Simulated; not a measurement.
# Structure relaxation of SrPd5

Method: DFT PBE, scalar-relativistic, plane waves, PAW. Cutoff 420 eV, Γ-centred k mesh, Gaussian smearing, no spin polarisation in the final step.

The start is a database structure of SrPd5, space group P6/mmm (No. 191).

```yaml
crystal:
  lattice:
    - [5.41100, 0.00000, 0.00000]
    - [-2.70550, 4.68606, 0.00000]
    - [0.00000, 0.00000, 4.41600]
  atoms:
    - { symbol: Sr, position: [0.00000, 0.00000, 0.00000] }
    - { symbol: Pd, position: [0.33333, 0.66667, 0.00000] }
    - { symbol: Pd, position: [0.66667, 0.33333, 0.00000] }
    - { symbol: Pd, position: [0.50000, 0.00000, 0.50000] }
    - { symbol: Pd, position: [0.50000, 0.50000, 0.50000] }
    - { symbol: Pd, position: [0.00000, 0.50000, 0.50000] }
```

Steps on the 12×12×8 mesh (6 atoms). 4 of 5 steps are shown, and the free energy counts from the last. Trial steps that were taken back and renewals of the plane-wave basis can be among the rows.

```csv
step,ΔF (meV/atom),V (Å³/atom),P (GPa)
1,3.2,18.66,2.49
2,1.5,19.36,-1.48
3,0.1,19.10,-0.08
5,0.0,19.08,-0.01
```

A final relaxation ran on a 12×12×8 mesh. The relaxed crystal, P6/mmm (No. 191):

Space group P6/mmm (No. 191). a = 5.462 Å, b = 5.462 Å, c = 4.432 Å, α = 90.00°, β = 90.00°, γ = 120.00°
```csv
atom,site,symmetry,x,y,z
Sr,1a,6/mmm,0.0000,0.0000,0.0000
Pd,2c,-6m2,0.3333,0.6667,0.0000
Pd,3g,mmm,0.5000,0.0000,0.5000
```

For SrPd5, the volume per atom is 19.08 Å³ and the density is 8.99 g/cm³. The energy over the elements is -0.37 eV/atom and the gap on the 12×12×8 mesh is 0 eV (a metal).

Energies over the elements count from the elements' standard structures at the same level, with no empirical corrections.

The final run used a 12×12×8 mesh on its 6-atom cell and 0.10 eV smearing. For metals, differences of a few meV/atom aren't resolved.

A structure relaxed within its symmetry needn't be a true minimum.

Cost: 2 runs of about 1.3 core-minutes in all, on Intel Xeon 6975P-C (Granite Rapids) (shared hosts).